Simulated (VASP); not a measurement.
CaF2:

```xyz
3
Lattice="3.7496 0.0000 0.0000 0.0000 3.7496 0.0000 0.0000 0.0000 3.0229" Properties=species:S:1:pos:R:3 pbc="T T T"
Ca    0.0000    0.0000    1.5114
F     1.8748    0.0000    0.0000
F     0.0000    1.8748    0.0000
```

The cell comes from a database or a generator and needn't be the stable form of this composition.

Base run:

| Property | Result |
| --- | --- |
| Program | VASP 6.6.1 |
| Functional | PBE0(alpha) |
| Potentials or basis | VASP PAW PBE potentials, release 64 (Ca_sv, F) |
| Cutoff | 520 eV |
| k mesh | 4 × 4 × 5 |
| Occupations | fermi-dirac, width 0.05 eV |
| Spin | no spin polarisation |

Its results: band gap on the k mesh 11.42 eV, indirect (least direct gap 11.97 eV); pressure -3.7 GPa.

Question: The run is repeated on the same cell with these changes: share of exact exchange from 0.5 to 0.15. What comes out?

Answer: Band gap on the k mesh 7.01 eV, indirect (least direct gap 7.59 eV); pressure -1.1 GPa.

Caveats: the PAW data sets were made with another functional, which shifts forces and pressure a little; an odd mesh through Γ misses points on the zone boundary, where band edges often lie.

Time and hardware: of two timed runs behind this (PBE0(alpha) single point; inputs of 3 atoms), the shorter took 4.8 min of wall time and the longer 5.7 min, on one MPI rank of Intel Xeon 6975P-C (Granite Rapids). Launch command: `mpirun -np 1 vasp_std > vasp.out`. The hosts were shared with other jobs.
